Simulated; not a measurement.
Lu₂CCl₂ (R-3m) from a database structure, relaxed with r2SCAN+rVV10. It is trigonal, R-3m (No. 166); conventional cell a = 3.578 Å, c = 27.101 Å, 20.03 Å³ an atom. Lu is surrounded by 3 C at 2.43 Å and 3 Cl at 2.69 Å; C is surrounded by 6 Lu at 2.43 Å; Cl is surrounded by 3 Lu at 2.69 Å.

```
CELL_PARAMETERS angstrom
1.78882 1.03277 9.03364
-1.78882 1.03277 9.03364
0.00000 -2.06555 9.03364
ATOMIC_POSITIONS crystal
Lu 0.11909 0.11909 0.11909
Lu 0.88091 0.88091 0.88091
C 0.50000 0.50000 0.50000
Cl 0.72227 0.72227 0.72227
Cl 0.27773 0.27773 0.27773
```

The questions ask for values computed with an electronic-structure code on this geometry. No magnetic order and no zero-point or thermal motion.

Given (8×8×8 mesh): The r2SCAN gap is indirect, 1.19 eV (Γ to L), below the direct gap of 1.33 eV at L.

(1) What does LDA give for the gap (8×8×8 mesh)?

(2) Estimate the gap with PBE on 8×8×8.

(3) How does the gap change from r2SCAN to PBE0 (6×6×6)?

(4) Roughly how does the cost of the HSE06 run (6×6×6) compare with r2SCAN's (8×8×8)?

(5) What do these levels agree on?

Results:

(1) With LDA the valence top lies at Γ and the conduction bottom at L, 0.78 eV higher; the smallest vertical gap, at L, is 0.91 eV. The gap differs by -0.41 eV from r2SCAN's.

(2) PBE gives an indirect gap of 0.89 eV, from Γ to L; the least direct gap is 1.02 eV at L. The gap differs by -0.30 eV from r2SCAN's.

(3) The PBE0 gap is indirect, 2.38 eV (Γ to L), below the direct gap of 2.53 eV at L. The gap differs by +1.19 eV from r2SCAN's.

(4) About 25 times as much (14 core-minutes against 40 core-seconds, on 4 threads of Arm Neoverse V2, with other jobs on the host).

(5) r2SCAN covers 37 % of the step from PBE to HSE06, while HSE06 needs about 25 times r2SCAN's rough cost (on a coarser mesh). Among these functionals the gap stays indirect.

Run but not listed, since they were read on a mesh alone, on too coarse a mesh, or into states of the vacuum: LC-ωPBE.
